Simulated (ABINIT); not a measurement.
Runs of ABINIT 10.8.3 (patched build) on BeSe. Symmetry: F-43m, No. 216, cubic system. The conventional cell has a = 5.070 Å, b = 5.070 Å, c = 5.070 Å, α = 90.00°, β = 90.00°, γ = 90.00°. Se (site symmetry -43m) is surrounded by 4 Be at 2.20 Å. Around Be (site symmetry -43m) lie 4 Se at 2.20 Å. 

```csv
level,gap on the mesh (eV),pressure (GPa)
RPBE,2.71,(b)
PBEsol,2.46,(a)
WC,2.46,3.1
revPBE,2.68,(c)
PW91,2.63,5.2
```

Alike in all rows: task single point; potentials or basis JTH PAW PBE v2.0; no spin polarisation; cell as given; k mesh 9 × 9 × 9; cutoff (eV) 626; smearing fermi-dirac 0.05 eV.

Estimate the missing entries.

(a) 2.9; (b) 7.4; (c) 7.0.

Caveats: the PAW data sets were made with another functional, which shifts forces and pressure a little; an odd mesh through Γ misses points on the zone boundary, where band edges often lie.

A k mesh can miss the band edges, and the runs leave out spin-orbit coupling on Se.

Runs at the PBE level aren't shown here.

Wall time of the runs with 2 atoms in the input: RPBE single point, 13 s; revPBE single point, 13 s; WC single point, 13 s; PBEsol single point, 17 s. They ran on one thread of Arm Neoverse V1. Launch command: `abinit run.abi > log 2>&1`. Each time covers all that its run computed. The hosts were shared with other jobs.
